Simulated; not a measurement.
# MnAl: varying the input

The task: vary one input for MnAl at random, run each variation, and where one fails, undo its changes one group at a time.

Program: an electronic-structure code. Level of theory: DFT PBE, scalar-relativistic, plane waves, PAW for the reference; the trials change it, as their inputs show. These are calculated values, not measurements.

5 further runs of the same task are left out: 1 for a known fault of the program, 1 that didn't finish, 3 set aside as unsound or not needed.

**1. The structure to begin with**

The structure is cubic, space group Pm-3m (No. 221). The conventional cell has a = 2.948 Å, b = 2.948 Å, c = 2.948 Å, α = 90.00°, β = 90.00°, γ = 90.00°. Mn (site symmetry m-3m) is surrounded by 8 Al at 2.55 Å. Around Al (site symmetry m-3m) lie 8 Mn at 2.55 Å.

Coordinates:

```
Mn Al
1.0
     2.94790    0.00000    0.00000
     0.00000    2.94790    0.00000
     0.00000    0.00000    2.94790
Mn Al
1 1
Direct
  0.50000 0.50000 0.50000
  0.00000 0.00000 0.00000
```

Source of the structure: the Materials Project (structure only). It is taken as it stands there.

**2. The reference input**

File input.yaml:

```yaml
crystal:
  lattice:
    - [2.947898, 0.0, 0.0]
    - [0.0, 2.947898, 0.0]
    - [0.0, 0.0, 2.947898]
  atoms:
    - { symbol: Mn, position: [0.5, 0.5, 0.5], spin: 4.0 }
    - { symbol: Al, position: [0.0, 0.0, 0.0] }
basis:
  ecutwfc: 420
kpoints:
  mp_grid: { grid: [6, 6, 6] }
hamiltonian:
  xc: pbe
scf:
  occupations: { method: gaussian, width: 0.1 }
  lower_state_search: "off"
output:
  forces: true
  stress: true
  eigenvalues: true
  populations: true
magnetization:
  spin_polarized: true
```

It was run beforehand and gave: -2218.3715 eV/atom at zero smearing, pressure -1.14 GPa, largest force 0.000 eV/Å, no gap on the mesh, site moments Mn +1.74 μB, in 13 SCF cycles and 6.3 s.

Settings here are deliberately varied, not converged. Energies are extrapolated to zero smearing. Many trials also carry a cap on SCF cycles, which stays when other changes are undone.

**3. Trial 1**

Edit input.yaml of step 2 so:

```diff
@@ -6,6 +6,7 @@
   atoms:
-    - { symbol: Mn, position: [0.5, 0.5, 0.5], spin: 4.0 }
+    - { symbol: Mn, position: [0.5, 0.5, 0.5], spin: 1.91 }
     - { symbol: Al, position: [0.0, 0.0, 0.0] }
 basis:
-  ecutwfc: 420
+  ecutwfc: 170
+  xc_grid: 2
 kpoints:
```

Command:

```console
$ dft run input.yaml --threads 1 --pin off --max-ram 1331MiB --backend cpu --events-out ev --progress --plain --runs-dir out
```

Standard output:

```text
Warning: basis.ecutwfc = 170 eV is below the records' recommended 420 eV, and the density's cutoff is lower with it unless basis.ecutrho_ratio is high enough to keep the records' density cutoff: compare with a run at a higher cutoff
Warning: RAYON_NUM_THREADS=1 ignored (pool sized by the plan → 1); use --threads N
Engine: dft, x86_64-unknown-linux-gnu
Pseudopotentials: kind: paw
Pseudopotential: Mn, paw, valence charge 15, recommended cutoff 420 eV (normal), Mn.paw
Pseudopotential: Al, paw, valence charge 3, recommended cutoff 420 eV (normal), Al.paw
Functional definition: PBE
  parameter kappa = 0.804
  parameter beta = 0.06672455060314922
  exchange = pbe_x(kappa = kappa, mu = beta*pi^2/3)
  correlation = pbe_c(beta = beta)
Crystal: 2 atoms, lattice volume = 25.618 Å³
Basis set: ecut = 170 eV, 123 PW (Γ), exchange–correlation on 30×30×30 points (8 copies of the dense FFT grid, shifted against one another)
Bands: 14, of which v1, the nominal top of the filled ones, is band 9 counted from 1 (8 counted from 0)
Symmetry: 48 space group operations
Space group: Pm-3m (ITA 221), of the structure as read, at distance tolerance 2.9e-5 Å
Magnetic group: BNS 221.92 (UNI 1594), of the structure as read, at distance tolerance 2.9e-5 Å
k-points: 20 of 216
Non-local potential: Mn, projectors of the file, l = 0: 3, l = 1: 2, l = 2: 3, l = 3: 1
Non-local potential: Al, projectors of the file, l = 0: 2, l = 1: 2, l = 2: 1
PAW form: soft (Blöchl's): semilocal exchange-correlation on the pseudo side does not see the compensation charge
PAW one-centre angular grid: Mn, 590 points (default); XC on 64 Gauss nodes
PAW one-centre angular grid: Al, 110 points (default); XC on 64 Gauss nodes
Initial density: superposition of atomic densities (chi_scale 0.1, normalization cell)
Starting moments: Σ|m| = 1.91 μB on 1 of 2 sites
Initial wavefunctions: pseudopotential atomic-orbital guess
Functional: x = pbe(κ = 0.804, μ = 0.2195149727645171), c = pbe(β = 0.06672455060314922)
SCF iter   1: F=—  HF=-4415.167724 eV  |F-HF|=—  |Δ(HF+E_count)|=         —  Δρ=1.94e-1 (↑1.94e-1 ↓1.25e-1)  dr2=1.52e1  dr2_m=3.51e-1  M=1.850 μB ∫|m|=1.873 μB  β_m=1.00  ethr=3.10e-3  ⟨swp⟩=3.9  Hψ=2495  notcnv=0
preconditioner: auto → none  [insulator: Δε(μ)=0.167 eV  Ē_g=7.439 eV  σ=0.100 eV  W_gap=0.70  n_scr=6 (ndim 8)  ℏωp=23.2 eV  f_vac=0.000  D(μ)=1.38/eV (n_scr^D=18)  ε∞_Penn≈10.7]
SCF iter   2: F=—  HF=-4412.055297 eV  |F-HF|=—  |Δ(HF+E_count)|=    3.11e0  Δρ=1.34e-1 (↑1.34e-1 ↓4.71e-2)  dr2=1.05e1  dr2_m=6.12e-1  M=2.340 μB ∫|m|=2.378 μB  β_m=1.00  ethr=3.10e-3  ⟨swp⟩=3.0  Hψ=1595  notcnv=0  defer=17
SCF iter   3: F=—  HF=-4410.672091 eV  |F-HF|=—  |Δ(HF+E_count)|=    1.38e0  Δρ=4.02e-2 (↑4.02e-2 ↓2.99e-2)  dr2=6.60e-1  dr2_m=1.21e-1  M=2.576 μB ∫|m|=2.633 μB  β_m=1.00  ethr=3.10e-3  ⟨swp⟩=2.2  Hψ=1196  notcnv=0  defer=20
SCF iter   4: F=—  HF=-4410.204818 eV  |F-HF|=—  |Δ(HF+E_count)|=   4.67e-1  Δρ=2.66e-2 (↑2.66e-2 ↓1.17e-2)  dr2=7.25e-2  dr2_m=7.77e-2  M=2.830 μB ∫|m|=2.890 μB  β_m=1.00  ethr=3.10e-3  ⟨swp⟩=2.4  Hψ=1350  notcnv=0  defer=21
SCF iter   5: F=—  HF=-4410.238536 eV  |F-HF|=—  |Δ(HF+E_count)|=   3.37e-2  Δρ=1.34e-2 (↑1.34e-2 ↓9.88e-3)  dr2=9.22e-3  dr2_m=2.81e-2  M=2.979 μB ∫|m|=3.045 μB  β_m=1.00  ethr=4.03e-4  ⟨swp⟩=1.4  Hψ=571  notcnv=0  defer=21
SCF iter   6: F=—  HF=-4410.276967 eV  |F-HF|=—  |Δ(HF+E_count)|=   3.84e-2  Δρ=3.55e-3 (↑3.55e-3 ↓2.83e-3)  dr2=7.07e-4  dr2_m=2.14e-3  M=2.997 μB ∫|m|=3.085 μB  β_m=0.30  ethr=5.12e-5  ⟨swp⟩=2.5  Hψ=804  notcnv=0  defer=21
Mixer restart at iter 6: flushing history
spin-set hold released at iteration 6 (site moments contracting): the magnetisation degrees of freedom join the quasi-Newton model from the next iteration; the mixer history was flushed
SCF iter   7: F=—  HF=-4410.326167 eV  |F-HF|=—  |Δ(HF+E_count)|=   4.92e-2  Δρ=4.81e-3 (↑3.97e-3 ↓4.81e-3)  dr2=3.13e-4  dr2_m=4.31e-3  M=3.014 μB ∫|m|=3.111 μB  β_m=0.65  ethr=3.93e-6  ⟨swp⟩=2.1  Hψ=904  notcnv=0  defer=21
SCF iter   8: F=—  HF=-4410.390979 eV  |F-HF|=—  |Δ(HF+E_count)|=   6.48e-2  Δρ=1.14e-2 (↑1.14e-2 ↓2.14e-3)  dr2=4.24e-2  dr2_m=5.32e-3  M=3.080 μB ∫|m|=3.204 μB  β_m=0.55  ethr=1.74e-6  ⟨swp⟩=2.6  Hψ=1049  notcnv=0  defer=21
SCF iter   9: F=—  HF=-4410.384541 eV  |F-HF|=—  |Δ(HF+E_count)|=   6.44e-3  Δρ=6.38e-3 (↑2.38e-3 ↓6.38e-3)  dr2=5.18e-3  dr2_m=4.32e-3  M=3.101 μB ∫|m|=3.226 μB  β_m=0.68  ethr=1.74e-6  ⟨swp⟩=2.3  Hψ=1178  notcnv=0  defer=21
SCF iter  10: F=—  HF=-4410.384833 eV  |F-HF|=—  |Δ(HF+E_count)|=   2.92e-4  Δρ=6.14e-4 (↑3.67e-4 ↓6.14e-4)  dr2=2.35e-4  dr2_m=7.33e-6  M=3.111 μB ∫|m|=3.244 μB  β_m=0.69  ethr=1.74e-6  ⟨swp⟩=2.2  Hψ=913  notcnv=0  defer=20
SCF iter  11: F=—  HF=-4410.384849 eV  |F-HF|=—  |Δ(HF+E_count)|=   1.55e-5  Δρ=1.53e-4 (↑5.25e-5 ↓1.53e-4)  dr2=5.90e-6  dr2_m=1.72e-6  M=3.108 μB ∫|m|=3.242 μB  β_m=0.84  ethr=1.31e-6  ⟨swp⟩=1.2  Hψ=567  notcnv=0  defer=20
SCF iter  12: F=—  HF=-4410.384799 eV  |F-HF|=—  |Δ(HF+E_count)|=   4.96e-5  Δρ=1.66e-5 (↑1.22e-5 ↓1.66e-5)  dr2=2.45e-8  dr2_m=4.13e-8  M=3.108 μB ∫|m|=3.242 μB  β_m=0.92  ethr=5.56e-10  ⟨swp⟩=3.9  Hψ=2120  notcnv=0
SCF iter  13: F=-4410.384799 eV  HF=-4410.384799 eV  |F-HF|=3.64e-10  |Δ(HF+E_count)|=   8.43e-8  Δρ=4.39e-6 (↑2.27e-6 ↓4.39e-6)  dr2=4.01e-9  dr2_m=1.40e-9  M=3.108 μB ∫|m|=3.242 μB  ethr=1.36e-10  ⟨swp⟩=1.1  Hψ=1558  notcnv=0
SCF 1 converged in 13 iterations: F = -4410.384799 eV  dr2 = 4.01e-9
SCF converged after 13 iterations
Magnetization: 3.1078 μB (10.5539 up, 7.4461 down)
Absolute magnetization: 3.2425 μB (∫|ρ↑−ρ↓|, with the PAW one-centre terms)
Spin contamination: 0.0806 ħ² per cell (⟨S²⟩ above its minimum at these occupations)
Per-site moments (μB) at R_I (Å): [(3.061262987086422, 1.0530937542532024), (-0.03198353487074073, 1.0530937542532024)]
Free energy (F): -4410.384799 eV
Harris-Foulkes:  -4410.384799 eV  (|F-HF|=3.64e-10)
Internal energy: -4410.378662 eV  (E = F + TS)
E sigma→0 (E₀):  -4410.381731 eV
Entropy (-TS):   -0.006138 eV (-3.069 meV/atom)
Fermi energy:    14.126335 eV
--- Per-component energies (eV) ---
  E_band       = -256.382483
  E_kinetic    = 381.881964
  E_local      = -2249.576023  (includes V_loc(G=0)·N_el)
  E_nonlocal   = 254.663548
  E_hartree    = 950.436811
  E_xc         = -161.727838
  E_vxc        = -185.345370  (∫ρ·V_xc dr)
  E_paw        = -1788.234144  (= ΣΔE_a)
  E_vpaw       = -358.885110  (= ΣTr[D̂ρ^β])
  E_aug_tail   = 0.001377  (compensation charges beyond the density's cutoff)
  E_ewald      = -1797.824355
  E_smearing   = -0.006138  (= −TS)
  E_closure    = -0.000000  (closes the sum)
  Σ components = -4410.384799   (vs F -4410.384799, Δ=0.00e0)
--- Forces (eV/Å), atoms counted from 1 ---
  atom   1  Mn     0.00000000    -0.00000000    -0.00000000
  atom   2  Al    -0.00000000    -0.00000000     0.00000000
  max |Σ_I F_I| component: 7.24e-29 eV/Å
--- Stress (GPa, compression-positive) ---
       13.559051       0.000000       0.000000
       -0.000000      13.559051       0.000000
        0.000000       0.000000      13.559051
  P = ⅓ Tr σ = 13.5591 GPa (135.591 kbar)
--- Band table (eV; the first three rows and the last of 40) ---
  k-point 0 ↑: bands = ["-70.9340", "-38.5216", "-38.5216", "-38.5216", "3.0485", "11.9931", "11.9931", "11.9931", "12.3344", "12.3344", "19.3819", "19.3819", "19.3819", "22.6378"]
  k-point 1 ↑: bands = ["-71.0955", "-38.9455", "-38.7643", "-38.7643", "3.5462", "11.0793", "11.4070", "11.4456", "11.4456", "12.0499", "16.6815", "19.9690", "19.9690", "21.8705"]
  k-point 2 ↑: bands = ["-71.0537", "-38.9842", "-38.5971", "-38.5971", "5.0145", "9.8161", "11.8092", "11.8092", "11.8904", "12.5077", "13.6445", "21.6137", "21.8210", "21.8210"]
  k-point 19 ↓: bands = ["-68.4100", "-36.3071", "-36.3071", "-36.3071", "10.7026", "10.7026", "10.7026", "14.7152", "14.7152", "16.4671", "16.5385", "16.5385", "16.5385", "19.8048"]
--- Löwdin populations: 2 sites ---
  site symbol       q [e]    m [muB]
     0     Mn     14.5561     3.1544
     1     Al      3.2710    -0.0914
  spilling = 0.009606 (of n_electrons = 18.000000)
```

Run time: 3.4 s. Hardware: 1 thread of an x86-64 CPU, shared host; peak memory 0.26 GiB.

The run converges in 13 SCF iterations on 20 irreducible k-points: energy 13.18 eV per atom above the reference, pressure 13.56 GPa, no gap on the mesh, cell moment 3.11 μB. It warns that the cutoff lies under the recommended one.

**4. Trial 2**

Edit input.yaml of step 2 so:

```diff
@@ -6,3 +6,3 @@
   atoms:
-    - { symbol: Mn, position: [0.5, 0.5, 0.5], spin: 4.0 }
+    - { symbol: Mn, position: [0.5, 0.5, 0.5], spin: 1.91 }
     - { symbol: Al, position: [0.0, 0.0, 0.0] }
@@ -15,3 +15,3 @@
 scf:
-  occupations: { method: gaussian, width: 0.1 }
+  occupations: { method: fermi_dirac, width: "0.005 Ry" }
   lower_state_search: "off"
```

Command:

```console
$ dft run input.yaml --threads 1 --pin off --max-ram 1331MiB --backend cpu --events-out ev --progress --plain --runs-dir out
```

Standard output, cut to the lines that bear on the results:

```text
[...]
SCF converged after 19 iterations
Magnetization: 1.7624 μB (9.8812 up, 8.1188 down)
Absolute magnetization: 1.9175 μB (∫|ρ↑−ρ↓|, with the PAW one-centre terms)
Spin contamination: 0.0326 ħ² per cell (⟨S²⟩ above its minimum at these occupations)
Per-site moments (μB) at R_I (Å): [(1.7433120979779624, 1.0530937542532024), (-0.04307760812670304, 1.0530937542532024)]
Free energy (F): -4436.764952 eV
[...]
        0.000000       0.000000      -1.056438
  P = ⅓ Tr σ = -1.0564 GPa (-10.564 kbar)
--- Band table (eV; the first three rows and the last of 40) ---
  k-point 0 ↑: bands = ["-66.2822", "-35.0170", "-35.0170", "-35.0170", "3.1197", "10.7355", "10.7355", "12.6593", "12.6593", "12.6593", "19.0120", "19.0120", "19.0120", "22.2998"]
[...]
--- Löwdin populations: 2 sites ---
  site symbol       q [e]    m [muB]
     0     Mn     14.5822     1.8831
     1     Al      3.2677    -0.1288
  spilling = 0.008337 (of n_electrons = 18.000000)
```

It took 6.1 s on 1 thread of an x86-64 CPU, shared host; peak memory 0.29 GiB.

The run converges in 19 SCF iterations on 20 irreducible k-points: energy 1.05 meV per atom below the reference, pressure -1.06 GPa, no gap on the mesh, cell moment 1.76 μB.

**5. Trial 3**

File input.yaml:

```yaml
crystal:
  lattice:
    - [2.947898, 0.0, 0.0]
    - [0.0, 2.947898, 0.0]
    - [0.0, 0.0, 2.947898]
  atoms:
    - { symbol: Mn, position: [1.144, 1.179, 0.513], spin: 1.91 }
    - { symbol: Al, position: [0.644, 0.679, 0.013] }
basis:
  ecutwfc: 420
kpoints:
  mp_grid: { grid: [1, 1, 1], shift: [0.5, 0.5, 0.5] }
  band_path: { path: [[0, 0, 0], [0.5, 0, 0], [0.5, 0.5, 0.5]], npoints: 8 }
hamiltonian:
  xc: pbesol
  dispersion: d4
scf:
  occupations: { method: gaussian, width: 0.1 }
  lower_state_search: "off"
  n_extra_bands: 5
output:
  forces: true
  stress: true
  eigenvalues: true
  populations: true
magnetization:
  spin_polarized: true
```

Command:

```console
$ dft run input.yaml --threads 1 --pin off --max-ram 1331MiB --backend cpu --events-out ev --progress --plain --runs-dir out
```

Standard output:

```text
Warning: RAYON_NUM_THREADS=1 ignored (pool sized by the plan → 1); use --threads N
scf.n_extra_bands = 5 over 9 filled bands (N_el = 18.0): the run solves 14 bands
Engine: dft, x86_64-unknown-linux-gnu
Pseudopotentials: kind: paw
Pseudopotential: Mn, paw, valence charge 15, recommended cutoff 420 eV (normal), Mn.paw
Pseudopotential: Al, paw, valence charge 3, recommended cutoff 420 eV (normal), Al.paw
Functional definition: PBEsol
  exchange = pbesol_x
  correlation = pbesol_c
Crystal: 2 atoms, lattice volume = 25.618 Å³
Basis set: ecut = 420 eV, 485 PW (Γ), exchange–correlation on 40×40×40 points (8 copies of the dense FFT grid, shifted against one another)
Bands: 14, of which v1, the nominal top of the filled ones, is band 9 counted from 1 (8 counted from 0)
Symmetry: 48 space group operations
Space group: Pm-3m (ITA 221), of the structure as read, at distance tolerance 2.9e-5 Å
Magnetic group: BNS 221.92 (UNI 1594), of the structure as read, at distance tolerance 2.9e-5 Å
k-points: 1
Non-local potential: Mn, projectors of the file, l = 0: 3, l = 1: 2, l = 2: 3, l = 3: 1
Non-local potential: Al, projectors of the file, l = 0: 2, l = 1: 2, l = 2: 1
PAW form: soft (Blöchl's): semilocal exchange-correlation on the pseudo side does not see the compensation charge
PAW frozen core: Mn, regenerated for the run's functional, and the local potential with it (the file was generated under x = pbe(κ = 0.804, μ = 0.2195149727645171), c = pbe(β = 0.06672455060314922))
PAW frozen core: Al, regenerated for the run's functional, and the local potential with it (the file was generated under x = pbe(κ = 0.804, μ = 0.2195149727645171), c = pbe(β = 0.06672455060314922))
PAW one-centre angular grid: Mn, 590 points (default); XC on 64 Gauss nodes
PAW one-centre angular grid: Al, 110 points (default); XC on 64 Gauss nodes
Initial density: superposition of atomic densities (chi_scale 0.1, normalization cell)
Starting moments: Σ|m| = 1.91 μB on 1 of 2 sites
Initial wavefunctions: pseudopotential atomic-orbital guess
Functional: x = pbesol(κ = 0.804, μ = 0.12345679012345678), c = pbesol(β = 0.046)
SCF iter   1: F=—  HF=-4382.913715 eV  |F-HF|=—  |Δ(HF+E_count)|=         —  Δρ=2.50e-1 (↑6.49e-2 ↓2.50e-1)  dr2=1.89e1  dr2_m=3.11e0  M=0.000 μB ∫|m|=0.475 μB  β_m=0.30  ethr=3.10e-3  ⟨swp⟩=4.0  Hψ=138  notcnv=0
preconditioner: auto → none  [insulator: Δε(μ)=0.577 eV  Ē_g=5.204 eV  σ=0.100 eV  W_gap=1.00  n_scr=6 (ndim 8)  ℏωp=23.2 eV  f_vac=0.000  D(μ)=0.01/eV (n_scr^D=0)  ε∞_Penn≈20.9]
SCF iter   2: F=—  HF=-4395.280778 eV  |F-HF|=—  |Δ(HF+E_count)|=    1.24e1  Δρ=4.36e-1 (↑4.36e-1 ↓2.65e-1)  dr2=1.30e2  dr2_m=1.96e0  M=1.999 μB ∫|m|=2.005 μB  β_m=0.30  ethr=3.10e-3  ⟨swp⟩=3.5  Hψ=83  notcnv=0  defer=1
SCF iter   3: F=—  HF=-4382.317120 eV  |F-HF|=—  |Δ(HF+E_count)|=    1.30e1  Δρ=1.65e-1 (↑7.38e-2 ↓1.65e-1)  dr2=3.93e0  dr2_m=2.71e0  M=4.000 μB ∫|m|=4.007 μB  β_m=1.00  ethr=3.10e-3  ⟨swp⟩=3.5  Hψ=76  notcnv=0  defer=1
SCF iter   4: F=—  HF=-4382.658157 eV  |F-HF|=—  |Δ(HF+E_count)|=   3.41e-1  Δρ=5.91e-2 (↑5.91e-2 ↓4.69e-2)  dr2=2.25e0  dr2_m=2.25e-2  M=4.000 μB ∫|m|=4.012 μB  β_m=1.00  ethr=3.10e-3  ⟨swp⟩=2.0  Hψ=58  notcnv=0  defer=1
SCF iter   5: F=—  HF=-4382.605726 eV  |F-HF|=—  |Δ(HF+E_count)|=   5.24e-2  Δρ=1.22e-2 (↑1.17e-2 ↓1.22e-2)  dr2=7.94e-2  dr2_m=5.21e-3  M=4.000 μB ∫|m|=4.013 μB  β_m=1.00  ethr=3.10e-3  ⟨swp⟩=2.5  Hψ=58  notcnv=0  defer=1
SCF iter   6: F=—  HF=-4382.782572 eV  |F-HF|=—  |Δ(HF+E_count)|=   1.77e-1  Δρ=6.24e-3 (↑6.24e-3 ↓5.75e-3)  dr2=1.79e-2  dr2_m=5.67e-4  M=4.000 μB ∫|m|=4.013 μB  β_m=1.00  ethr=4.41e-4  ⟨swp⟩=2.0  Hψ=40  notcnv=0  defer=1
SCF iter   7: F=—  HF=-4382.885082 eV  |F-HF|=—  |Δ(HF+E_count)|=   1.03e-1  Δρ=1.75e-3 (↑1.75e-3 ↓8.69e-4)  dr2=1.41e-3  dr2_m=1.65e-4  M=4.000 μB ∫|m|=4.014 μB  β_m=0.30  ethr=9.93e-5  ⟨swp⟩=2.5  Hψ=48  notcnv=0  defer=1
Mixer restart at iter 7: flushing history
spin-set hold released at iteration 7 (site moments contracting): the magnetisation degrees of freedom join the quasi-Newton model from the next iteration; the mixer history was flushed
SCF iter   8: F=—  HF=-4382.940457 eV  |F-HF|=—  |Δ(HF+E_count)|=   5.54e-2  Δρ=1.83e-3 (↑1.83e-3 ↓9.29e-4)  dr2=6.56e-4  dr2_m=3.43e-4  M=4.000 μB ∫|m|=4.014 μB  β_m=0.65  ethr=7.83e-6  ⟨swp⟩=2.0  Hψ=45  notcnv=0  defer=1
SCF iter   9: F=—  HF=-4382.996353 eV  |F-HF|=—  |Δ(HF+E_count)|=   5.59e-2  Δρ=2.91e-3 (↑8.36e-4 ↓2.91e-3)  dr2=3.25e-3  dr2_m=2.57e-4  M=4.000 μB ∫|m|=4.016 μB  β_m=0.59  ethr=3.65e-6  ⟨swp⟩=2.5  Hψ=59  notcnv=0  defer=1
SCF iter  10: F=—  HF=-4382.996098 eV  |F-HF|=—  |Δ(HF+E_count)|=   2.55e-4  Δρ=2.19e-3 (↑2.19e-3 ↓2.16e-4)  dr2=1.36e-3  dr2_m=2.45e-4  M=4.000 μB ∫|m|=4.016 μB  β_m=0.56  ethr=3.65e-6  ⟨swp⟩=3.0  Hψ=55  notcnv=0  defer=1
SCF iter  11: F=—  HF=-4382.995980 eV  |F-HF|=—  |Δ(HF+E_count)|=   1.19e-4  Δρ=9.71e-4 (↑9.71e-4 ↓1.17e-4)  dr2=1.91e-4  dr2_m=6.79e-5  M=4.000 μB ∫|m|=4.017 μB  β_m=0.78  ethr=3.65e-6  ⟨swp⟩=2.0  Hψ=32  notcnv=0  defer=1
SCF iter  12: F=—  HF=-4382.995980 eV  |F-HF|=—  |Δ(HF+E_count)|=   2.37e-9  Δρ=2.42e-4 (↑2.42e-4 ↓3.08e-5)  dr2=1.07e-5  dr2_m=4.36e-6  M=4.000 μB ∫|m|=4.017 μB  β_m=0.89  ethr=1.06e-6  ⟨swp⟩=1.5  Hψ=30  notcnv=0  defer=1
SCF iter  13: F=—  HF=-4382.995999 eV  |F-HF|=—  |Δ(HF+E_count)|=   1.97e-5  Δρ=3.48e-5 (↑3.48e-5 ↓4.55e-6)  dr2=2.56e-7  dr2_m=9.00e-8  M=4.000 μB ∫|m|=4.017 μB  β_m=0.89  ethr=5.95e-8  ⟨swp⟩=1.5  Hψ=31  notcnv=0  defer=1
SCF iter  14: F=-4382.995999 eV  HF=-4382.995999 eV  |F-HF|=7.74e-10  |Δ(HF+E_count)|=   1.10e-8  Δρ=1.85e-6 (↑1.85e-6 ↓4.57e-7)  dr2=8.95e-10  dr2_m=1.56e-10  M=4.000 μB ∫|m|=4.017 μB  ethr=5.56e-10  ⟨swp⟩=8.5  Hψ=182  notcnv=0
SCF 1 converged in 14 iterations: F = -4382.995999 eV  dr2 = 8.95e-10
NSCF: frozen V_eff on 17 k-points
SCF converged after 14 iterations
Magnetization: 4.0000 μB (11.0000 up, 7.0000 down)
Absolute magnetization: 4.0258 μB (∫|ρ↑−ρ↓|, with the PAW one-centre terms)
Spin contamination: 0.0057 ħ² per cell (⟨S²⟩ above its minimum at these occupations)
Per-site moments (μB) at R_I (Å): [(2.547075719522665, 1.0530937542532024), (0.23474028362462757, 1.0530937542532024)]
Free energy (F): -4382.995999 eV
Harris-Foulkes:  -4382.995999 eV  (|F-HF|=7.74e-10)
Internal energy: -4382.918868 eV  (E = F + TS)
E sigma→0 (E₀):  -4382.957434 eV
Entropy (-TS):   -0.077131 eV (-38.566 meV/atom)
Fermi energy:    15.234555 eV
--- Per-component energies (eV) ---
  E_band       = -220.991316
  E_kinetic    = 349.778837
  E_local      = -2260.879769  (includes V_loc(G=0)·N_el)
  E_nonlocal   = 243.390561
  E_hartree    = 961.615759
  E_xc         = -154.954773
  E_vxc        = -178.068790  (∫ρ·V_xc dr)
  E_paw        = -1723.788195  (= ΣΔE_a)
  E_vpaw       = -298.441787  (= ΣTr[D̂ρ^β])
  E_aug_tail   = -0.000015  (compensation charges beyond the density's cutoff)
  E_ewald      = -1797.824355
  E_disp       = -0.445708  (pairwise vdW)
  E_core_change = 0.188789  (= ΣΔE_core)
  E_smearing   = -0.077131  (= −TS)
  E_closure    = 0.000000  (closes the sum)
  Σ components = -4382.995999   (vs F -4382.995999, Δ=0.00e0)
--- Forces (eV/Å), atoms counted from 1 ---
  atom   1  Mn    -0.00000000     0.00000000     0.00000000
  atom   2  Al    -0.00000000    -0.00000000     0.00000000
  max |Σ_I F_I| component: 2.53e-22 eV/Å
--- Stress (GPa, compression-positive) ---
        7.928391       0.000000       0.000000
        0.000000       7.928391       0.000000
        0.000000       0.000000       7.928391
  P = ⅓ Tr σ = 7.9284 GPa (79.284 kbar)
--- Band table (eV) ---
  k-point 0 ↑: bands = ["-66.5054", "-35.4231", "-35.4231", "-35.4231", "9.1739", "9.1739", "9.1739", "12.5965", "12.5965", "15.2041", "15.2041", "15.2041", "16.0049", "18.6357"]
  k-point 0 ↓: bands = ["-64.0113", "-32.9659", "-32.9659", "-32.9659", "10.5232", "10.5232", "10.5232", "16.2404", "16.2404", "16.7092", "17.4828", "17.4828", "17.4828", "19.7379"]
--- Löwdin populations: 2 sites ---
  site symbol       q [e]    m [muB]
     0     Mn     14.1738     2.1079
     1     Al      1.8201    -0.1078
  spilling = 0.111450 (of n_electrons = 18.000000)
```

Wall time 3.3 s (1 thread of an x86-64 CPU, shared host); peak memory 0.28 GiB.

The run converges in 14 SCF iterations on 1 irreducible k-points: pressure 7.93 GPa, no gap on the mesh, cell moment 4.00 μB.

[end of part 1 of 3]
